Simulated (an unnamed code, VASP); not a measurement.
One calculation of ScAl, two programs

```xyz
2
Lattice="3.4365 0.0000 0.0000 0.0000 3.4365 0.0000 0.0000 0.0000 3.4365" Properties=species:S:1:pos:R:3 pbc="T T T"
Sc    1.7182    1.7182    1.7182
Al    0.0000    0.0000    0.0000
```

Change from the starting cell: volume scaled by 1.06.

Alike in both runs: task single point; functional PBE; k mesh 8 × 8 × 8; occupations fermi-dirac, width 0.05 eV; no spin polarisation.

|  | VASP | unnamed code |
| --- | --- | --- |
| version | VASP 6.6.1 | unnamed code |
| potentials or method | VASP PAW PBE potentials, release 64 (Sc_sv, Al) | unnamed-code PAW |
| plane-wave cutoff (eV) | 520 | 420 |
| valence electrons in the cell | 14 | 14 |

```tsv
	VASP	unnamed code	unnamed code less VASP
gap on the k mesh at the Fermi level (eV)	none	none	-
pressure (GPa)	-3.5	-3.5	-0.06
```

A gap of «none» marks a metal or a gap that the smearing closes.

Run times:

- unnamed code: 1.2 s of wall time on 2 threads of an Intel Xeon Platinum 8375C (Ice Lake), started by `dft run input.yaml --threads 2 --pin off --max-ram 5120MiB --backend cpu --events-out ev --progress --plain --runs-dir out`.

Each time is that of a single run on a shared host, so it is rough. A run may also have computed things that aren't shown. The unnamed code was a development build.
